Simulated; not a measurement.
A run of the program:

input.yaml

```yaml
crystal:
  lattice:
    - [0.0, 2.383, 2.383]
    - [2.383, 0.0, 2.383]
    - [2.383, 2.383, 0.0]
  atoms:
    - { symbol: Lu, position: [0.0, 0.0, 0.0] }
    - { symbol: "N", position: [0.5, 0.5, 0.5] }
kpoints:
  mp_grid: { grid: [6, 6, 6] }
scf:
  occupations: { method: fermi_dirac, width: 0.03 }
hamiltonian:
  xc: pbe
  pseudopotentials: { kind: all_electron, lapw: { basis_error: 0.002 } }
output:
  forces: true
  stress: true
  eigenvalues: true
```

Potentials or basis: all-electron LAPW, scalar-relativistic.

Run with:

```bash
$ dft run input.yaml --threads 1 --pin off --max-ram 3072MiB --backend cpu --events-out ev --progress --plain --runs-dir out
```

Hardware: 1 thread of Arm Neoverse V1, with other jobs on the host.

Estimate the wall time of this run.

Wall time 5.1 s on 1 thread of Arm Neoverse V1 (shared host), peak memory 0.24 GiB. Counts: scf iterations 8, plane waves 283, k points 16, bands 29.
